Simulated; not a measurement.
# YNiC2 (Amm2): other levels of theory at one geometry

Aim: keep the cell of YNiC2 (Amm2) fixed and change the level of theory, to see how the gap and the pressure move.

Computed with an electronic-structure code (DFT at several levels, plane waves, PAW, unless a step's input says otherwise).

### 1 The system as given

It takes space group Amm2 (No. 38, orthorhombic). The conventional cell has a = 3.611 Å, b = 4.517 Å, c = 6.003 Å, α = 90.00°, β = 90.00°, γ = 90.00°. Y (site symmetry mm2) has 8 C at 2.64 to 2.68 Å and 6 Ni at 2.95 to 2.97 Å as nearest neighbours. Ni (site symmetry mm2) is surrounded by 4 C at 1.94 to 1.99 Å. C (site symmetry m) is surrounded by 1 C at 1.37 Å and 2 Ni at 1.94 to 1.99 Å.

Structure file:

```
Y Ni C
1.0
     3.61066    0.00000    0.00000
     0.00000    2.25864    3.00142
     0.00000   -2.25864    3.00142
Y Ni C
1 1 2
Direct
  0.00000 0.00313 0.00313
  0.50000 0.61424 0.61424
  0.50000 0.45464 0.15099
  0.50000 0.15099 0.45464
```

An earlier run at PBE left this cell at 12.239 Å³/atom and 0.01 GPa (12×12×12 mesh), a metal on this mesh.

Levels to run: PBE+SOC. Hardware: 2 threads of Intel Xeon at 2.50GHz (Skylake/Cascade Lake), shared host.

### 2 PBE+SOC

Input file input.yaml:

```yaml
crystal:
  lattice:
    - [3.6106568368, 0.0, 0.0]
    - [0.0, 2.2586384538, 3.0014164535]
    - [0.0, -2.2586384538, 3.0014164535]
  atoms:
    - { symbol: "Y", position: [0.0, 0.0031344028, 0.0031344028] }
    - { symbol: Ni, position: [0.5, 0.6142375405, 0.6142375405] }
    - { symbol: C, position: [0.5, 0.4546391423, 0.1509889144] }
    - { symbol: C, position: [0.5, 0.1509889144, 0.4546391423] }
basis:
  ecutwfc: 420
  ecutrho_ratio: 4
kpoints:
  mp_grid: { grid: [12, 12, 12] }
hamiltonian:
  xc: pbe
scf:
  occupations: { method: gaussian, width: 0.05 }
output:
  forces: true
  stress: true
  eigenvalues: true
  populations: true
  dos: { projected: true, de: 0.02 }
magnetization:
  noncollinear: true
  spin_orbit: true
```

Launch:

```console
dft run input.yaml --threads 2 --pin off --max-ram 5120MiB --backend cpu --events-out ev --progress --plain --runs-dir out
```

What does the calculation give? Wanted: for each run, pressure.

**Answer**, as computed:

| level | mesh | gap on the mesh (eV) | pressure (GPa) | time |
| --- | --- | --- | --- | --- |
| PBE | 12×12×12 | metal | 0.0 | 6.9 min* |
| PBE+SOC | 12×12×12 | metal | 0.0 | 5.3 min* |

Times are on 2 threads of Intel Xeon at 2.50GHz (Skylake/Cascade Lake), shared host. * Includes bands or densities of states.

Every level gives a metal. Total energies of different levels have different zeros and can't be compared.
